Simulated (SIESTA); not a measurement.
TaSe2 under changes of volume

One of the cells (23.449 Å³/atom); the others are scaled copies at fixed shape and fractional positions:

```
Ta Se
1.0
     1.73590    1.00222    6.73927
    -1.73590    1.00222    6.73927
     0.00000   -2.00445    6.73927
Ta Se
1 2
Direct
  0.99994 0.99994 0.99994
  0.58417 0.58417 0.58417
  0.74889 0.74889 0.74889
```

Measurements of this composition are mostly on another form, of space group No. 194.

```yaml
Program: SIESTA 5.4.2
Functional: LDA
Potentials_or_basis: PseudoDojo 0.4 standard (LDA files)
Basis: DZP (energy shift 0.003 Ry; two zetas on semicore shells)
Grid_cutoff: 800 Ry
Energy_shift: 0.003 Ry
k_mesh: 9 × 9 × 9
Occupations: fermi-dirac, width 0.05 eV
Spin: no spin polarisation
```

| volume (Å³/atom) | energy over the lowest point (meV/atom) | pressure (GPa) | largest force (eV/Å) |
| --- | --- | --- | --- |
| 22.043 | 8.38 | 4.1 | 1.069 |
| 22.512 | 0.41 | 1.4 | 0.726 |
| 22.981 | 0.00 | -1.0 | 0.408 |
| 23.449 | 6.39 | -3.2 | 0.118 |
| 23.918 | 18.84 | -5.2 | 0.164 |
| 24.387 | ? | ? | ? |
| 24.856 | 59.56 | -8.5 | 0.658 |

Question: What does the run at 24.387 Å³/atom give?

Answer: Energy over the lowest point 36.75 meV/atom; pressure -7.0 GPa; largest force 0.420 eV/Å.

Worked out: A Birch-Murnaghan fit of order 3 (a polynomial in V^(-2/3)) to the other rows has its minimum at 22.77 Å³/atom with B0 = V·E''(V) = 118 GPa and B' = 4.3 at fixed shape and positions, which overstates the stiffness. It gives 36.76 meV/atom at 24.387 Å³/atom, against the run's 36.75, and -dE/dV = -7.0 GPa, against -7.0.

Energies are extrapolated to zero smearing.

Caveats: short orbitals over semicore shells can move pressures by several GPa; the basis of atomic orbitals isn't converged, which shifts pressures, moduli and gaps; forces of over 1 eV/Å show positions far from the minimum, so gaps and moduli don't describe the material at rest (some runs).

Cost: 7 timed runs behind this (LDA single point; inputs of 3 atoms) took 3.9 to 4.6 min of wall time each (median 4.3 min), on one thread of Intel Xeon Platinum 8488C (Sapphire Rapids). Launch command of the longest: `siesta < TaSe2.fdf > TaSe2.out 2>&1`. The hosts were shared with other jobs, which can slow a run.
